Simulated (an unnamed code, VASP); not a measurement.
# Two plane-wave programs on CuO

INCAR

```
SYSTEM = CuO
ALGO = Normal
EDIFF = 1E-7
ENCUT = 520
GGA = PE
ISIF = 2
ISMEAR = -1
LASPH = .True.
LCHARG = .False.
LREAL = .False.
LWAVE = .False.
NBANDS = 25
NELM = 60
PREC = Accurate
SIGMA = 0.05
```

The input KPOINTS:

```
k-points
0
Gamma
  10 10 5
  0 0 0
```

The input POSCAR:

```
CuO
1.0
    2.3906349594     -1.7470044264      0.0000000000
    2.3906349594      1.7470044264      0.0000000000
   -0.8774277226      0.0000000000      5.1586693681
Cu O
2 2
Direct
    0.0032000000      0.4968000000      0.0000000000
    0.4968000000      0.0032000000      0.5000000000
    0.5714000000      0.4056000000      0.2537000000
    0.4056000000      0.5714000000      0.7537000000
```

input.yaml

```yaml
crystal:
  lattice:
    - [2.3906349594, -1.7470044264, 0.0]
    - [2.3906349594, 1.7470044264, 0.0]
    - [-0.8774277226, 0.0, 5.1586693681]
  atoms:
    - { symbol: Cu, position: [0.0032, 0.4968, 0.0] }
    - { symbol: Cu, position: [0.4968, 0.0032, 0.5] }
    - { symbol: O, position: [0.5714, 0.4056, 0.2537] }
    - { symbol: O, position: [0.4056, 0.5714, 0.7537] }
hamiltonian:
  xc: pbe
  pseudopotentials: { kind: paw }
kpoints:
  mp_grid: { grid: [10, 10, 5] }
scf:
  occupations: { method: fermi_dirac, width: 0.05 }
output:
  forces: true
  stress: true
  eigenvalues: true
  write_density: true
  write_potential: true
  elf: true
  volumetric_format: npy
```

Change from the starting cell: volume scaled by 1.06.

Alike in both runs: task single point; functional PBE; k mesh 10 × 10 × 5; occupations fermi-dirac, width 0.05 eV; no spin polarisation.

|  | VASP | unnamed code |
| --- | --- | --- |
| version | VASP 6.6.1 | unnamed code |
| potentials or method | VASP PAW PBE potentials, release 64 (Cu, O) | unnamed-code PAW |
| plane-wave cutoff (eV) | 520 | 420 |
| valence electrons in the cell | 34 | 50 |

|  | VASP | unnamed code | unnamed code less VASP |
| --- | --- | --- | --- |
| gap on the k mesh at the Fermi level (eV) | none | none | - |
| pressure (GPa) | -3.3 | -3.9 | -0.53 |
| largest component of the traceless stress (GPa) | 2.71 | 3.03 | +0.321 |
| rms of the force components (eV/Å) | 0.383 | 0.378 | -0.0052 |

Atom by atom the forces differ by 0.021 eV/Å (rms over components). A gap of «none» marks a metal or a gap that the smearing closes. The two sets of potentials don't hold the same shells in valence.

Caveats: the run has no spin polarisation; semilocal functionals often make such compounds metallic where correlation or magnetic order opens a gap, which also shifts bond lengths; the pressure holds a Pulay correction of +0.7 GPa for the finite cutoff (unnamed code).

How long it took:

- unnamed code: 8.8 s of wall time on 2 threads of an Intel Xeon Platinum 8259CL (Skylake/Cascade Lake), started by `dft run input.yaml --threads 2 --pin off --max-ram 5120MiB --backend cpu --events-out ev --progress --plain --runs-dir out`.

Each time is that of a single run on a shared host, so it is rough. A time includes anything else that the run computed. The unnamed code was a development build.
